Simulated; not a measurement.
**Structure relaxation of Mn2B**

These are results of an electronic-structure code, DFT PBE, scalar-relativistic, plane waves, PAW, not measurements.

The start is a database structure of Mn2B, space group I4/mcm (No. 140).

Input of the last, converged step (default PAW datasets):

```yaml
crystal:
  lattice:
    - [-2.5250430692, 2.5250430692, 2.0579815332]
    - [2.5250430692, -2.5250430692, 2.0579815332]
    - [2.5250430692, 2.5250430692, -2.0579815332]
  atoms:
    - { symbol: Mn, position: [0.1598076009, 0.6598076009, 0.8196152017] }
    - { symbol: Mn, position: [0.6598076009, 0.8401923991, 0.5] }
    - { symbol: Mn, position: [0.8401923991, 0.3401923991, 0.1803847983] }
    - { symbol: Mn, position: [0.3401923991, 0.1598076009, 0.5] }
    - { symbol: B, position: [0.75, 0.75, 0.0] }
    - { symbol: B, position: [0.25, 0.25, 0.0] }
basis:
  ecutwfc: 420
kpoints:
  mp_grid: { grid: [12, 12, 12] }
hamiltonian:
  xc: pbe
scf:
  occupations: { method: gaussian, width: 0.1 }
output:
  forces: true
  stress: true
  eigenvalues: true
relax:
  adjacent_minimum: "off"
  f_tol: 0.01
  max_steps: 80
  cell: { stress_tol: 0.05 }
```

Launched as:

```bash
dft run input.yaml --threads 1 --pin off --max-ram 2560MiB --backend cpu --events-out ev --progress --plain --runs-dir out
```

Time: 94 s on 1 thread of Intel(R) Xeon(R) Platinum 8488C (Sapphire Rapids), with other jobs on the host, peak memory 0.58 GiB.

The program printed at the end:

```
SCF converged after 7 iterations
Free energy (F): -15909.616644 eV
Harris-Foulkes:  -15909.616644 eV  (|F-HF|=1.82e-12)
Internal energy: -15909.592331 eV  (E = F + TS)
E sigma→0 (E₀):  -15909.604488 eV
Entropy (-TS):   -0.024313 eV (-4.052 meV/atom)
Fermi energy:    19.817315 eV
--- Per-component energies (eV) ---
  E_band       = -606.551253
  E_kinetic    = 1336.875034
  E_local      = -6749.014540  (includes V_loc(G=0)·N_el)
  E_nonlocal   = 963.785729
  E_hartree    = 2845.002831
  E_xc         = -531.169148
  E_vxc        = -674.998878  (∫ρ·V_xc dr)
  E_paw        = -5340.472007  (= ΣΔE_a)
  E_vpaw       = -1173.204211  (= ΣTr[D̂ρ^β])
  E_aug_tail   = -0.000042  (compensation charges beyond the density's cutoff)
  E_ewald      = -8434.600188
  E_smearing   = -0.024313  (= −TS)
  E_closure    = 0.000000  (closes the sum)
  Σ components = -15909.616644   (vs F -15909.616644, Δ=0.00e0)
--- Forces (eV/Å), atoms counted from 1 ---
  atom   1  Mn    -0.00002838    -0.00002838     0.00000000
  atom   2  Mn     0.00002838    -0.00002838     0.00000000
  atom   3  Mn     0.00002838     0.00002838     0.00000000
  atom   4  Mn    -0.00002838     0.00002838     0.00000000
  atom   5  B      0.00000000     0.00000000     0.00000000
  atom   6  B      0.00000000     0.00000000     0.00000000
  max |Σ_I F_I| component: 2.78e-17 eV/Å
--- Stress (GPa, compression-positive) ---
        0.005280       0.000000       0.000000
        0.000000       0.005280       0.000000
        0.000000       0.000000      -0.008959
  P = ⅓ Tr σ = 0.0005 GPa (0.005 kbar)
--- Relaxed structure (5 steps of the walk, 5 accepted, 1 SCFs on fresh bases) ---
  F+E_penalty+E_count = -15909.61664415 eV   max|allowed force component| = 2.838e-5 eV/Å   (the final SCF, on the basis selected at the relaxed cell)
  cell:  # Å, volume = 52.5148 Å³
    - [-2.528065, 2.528065, 2.054210]
    - [2.528065, -2.528065, 2.054210]
    - [2.528065, 2.528065, -2.054210]
  atoms:
    - { symbol: Mn, position: [0.159192, 0.659192, 0.818383] }
    - { symbol: Mn, position: [0.659192, 0.840808, 0.5] }
    - { symbol: Mn, position: [0.840808, 0.340808, 0.181617] }
    - { symbol: Mn, position: [0.340808, 0.159192, 0.5] }
    - { symbol: B, position: [0.750000, 0.750000, 0.000000] }
    - { symbol: B, position: [0.25, 0.25, 0.000000] }
```

Total energies depend on the potentials used, so only differences within one code and one set of settings carry meaning.

The result has space group I4/mcm (No. 140). Around Mn lie 4 B at 2.16 Å, 1 Mn at 2.28 Å, 2 Mn at 2.43 Å and 8 Mn at 2.61–2.69 Å; around B lie 2 B at 2.05 Å and 8 Mn at 2.16 Å.

Against the elements it lies at -0.39 eV/atom. Energies over the elements count from the elements' standard structures at the same level, with no empirical corrections.

For metals, differences of a few meV/atom aren't resolved.

Symmetry constrained the relaxation, so the result can be a saddle point.